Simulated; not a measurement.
## SrPd$_{5}$ single point

input.yaml

```yaml
crystal:
  lattice:
    - [2.66947, 4.623652, 0.0]
    - [-2.66947, 4.623652, 0.0]
    - [0.0, 0.0, 4.356051]
  atoms:
    - { symbol: Pd, position: [0.3333, 0.3334, 0.0] }
    - { symbol: Pd, position: [0.6666, 0.6667, 0.0] }
    - { symbol: Pd, position: [0.5, 0.5, 0.5] }
    - { symbol: Pd, position: [0.5, 0.0, 0.5] }
    - { symbol: Pd, position: [0.0, 0.5, 0.5] }
    - { symbol: Sr, position: [0.0, 0.0, 0.0] }
  symmetry: { tolerance: 0.0003 }
kpoints:
  mp_grid: { grid: [6, 6, 6], shift: [0, 0, 0] }
  band_path:
    path:
      - [0.0, 0.0, 0.0]
      - [0.49999992, -3.1e-07, 0.0]
      - [0.66666636, 0.33333287, 0.0]
      - [0.0, 0.0, 0.0]
      - [0.0, 0.0, 0.5]
      - [0.49999992, -3.1e-07, 0.5]
      - [0.66666636, 0.33333287, 0.5]
      - [0.0, 0.0, 0.5]
      - [0.49999992, -3.1e-07, 0.5]
      - [0.49999992, -3.1e-07, 0.0]
      - [0.66666636, 0.33333287, 0.5]
    npoints: 6
magnetization:
  spin_polarized: false
scf:
  occupations: { method: methfessel_paxton, width: 0.0157 }
  lower_state_search: "off"
  max_iter: 200
hamiltonian:
  pseudopotentials: { kind: paw }
  xc: pbe
basis:
  ecutwfc: 420
  fft_grid_basis: typed
output:
  forces: true
  stress: true
  eigenvalues: true
  bader: true
  populations: true
  elf: true
  write_potential: true
  volumetric_format: npy
  dos:
    e_range: [-12, 8]
    de: 0.05
    projected: { site_lists: { Pd: [Pd], Sr: [Sr] } }
checkpoint:
  read: saved_state
```

The saved state is an earlier solution for the same cell, perhaps on another mesh. 

Parts of the output:

```
SCF iter   1: F=—  Δρ=9.30e-3  dr2=8.60e-2
SCF iter   2: F=—  S|Δr|=    0.00e0  Δρ=9.21e-3  dr2=4.05e-2
SCF iter   3: F=—  S|Δr|=    0.00e0  Δρ=2.89e-3  dr2=5.38e-3
SCF iter   4: F=—  S|Δr|=    0.00e0  Δρ=4.26e-3  dr2=2.12e-2  defer=9  recentre
SCF iter   5: F=—  S|Δr|=    0.00e0  Δρ=2.27e-3  dr2=7.79e-3  defer=9
SCF iter   6: F=—  S|Δr|=    0.00e0  Δρ=6.99e-4  dr2=3.09e-4  defer=9
SCF iter   7: F=—  S|Δr|=    0.00e0  Δρ=2.40e-4  dr2=5.34e-5  defer=9
SCF iter   8: F=—  S|Δr|=    0.00e0  Δρ=7.81e-5  dr2=4.86e-6  defer=9
SCF iter   9: F=—  S|Δr|=    0.00e0  Δρ=2.06e-5  dr2=2.90e-7  defer=9
SCF iter  10: F=-38410.5282 eV  S|Δr|=    0.00e0  Δρ=4.52e-6  dr2=1.59e-8
Free energy (F): -38410.5282 eV
Harris-Foulkes:  -38410.5282 eV  (|F-HF|=1.37e-8)
Internal energy: -38410.5277 eV  (E = F + TS)
E sigma→0 (E₀):  -38410.5281 eV
Entropy (-TS):   -0.0005 eV (-0.089 meV/atom)
Fermi energy:    16.0259 eV
--- Per-component energies (eV) ---
  E_band       = -1028.8865
  E_kinetic    = 2825.0192
  E_local      = -12365.0229  (includes V_loc(G=0)·N_el)
  E_nonlocal   = 1286.2918
  E_hartree    = 5070.6191
  E_xc         = -1020.6388
  E_vxc        = -1225.3134  (∫ρ·V_xc dr)
  E_paw        = -21447.1604  (= ΣΔE_a)
  E_vpaw       = -1691.0989  (= ΣTr[D̂ρ^β])
  E_aug_tail   = 0.0010  (compensation charges beyond the density's cutoff)
  E_ewald      = -12759.6366
  E_smearing   = -0.0005  (= −TS)
--- Stress (GPa, compression-positive) ---
        7.7098       0.0000       0.0000
        0.0000       7.7098       0.0000
        0.0000       0.0000       8.3112
  P = ⅓ Tr σ = 7.9102 GPa (79.102 kbar)
--- Löwdin populations: 6 sites ---
  site symbol       q [e]
     0     Pd     17.5070
     1     Pd     17.5070
     2     Pd     17.4372
     3     Pd     17.4372
     4     Pd     17.4372
     5     Sr      9.4337
  spilling = 0.0324 (of n_electrons = 100.0000)
--- Bader charges: 6 sites ---
  site symbol  charge [e]  shift [e]
     0     Pd     -0.2882     0.0000
     1     Pd     -0.2882     0.0000
     2     Pd     -0.2662     0.0000
     3     Pd     -0.2662     0.0000
     4     Pd     -0.2662     0.0000
     5     Sr      1.3749     0.0000
```

Absolute energies hang on the potentials; compare differences alone.

Origin: a database entry at a rescaled volume.

The run behind this (6 atoms in its input) took 54 s of wall time on one thread (processor not recorded). The program was a development build.
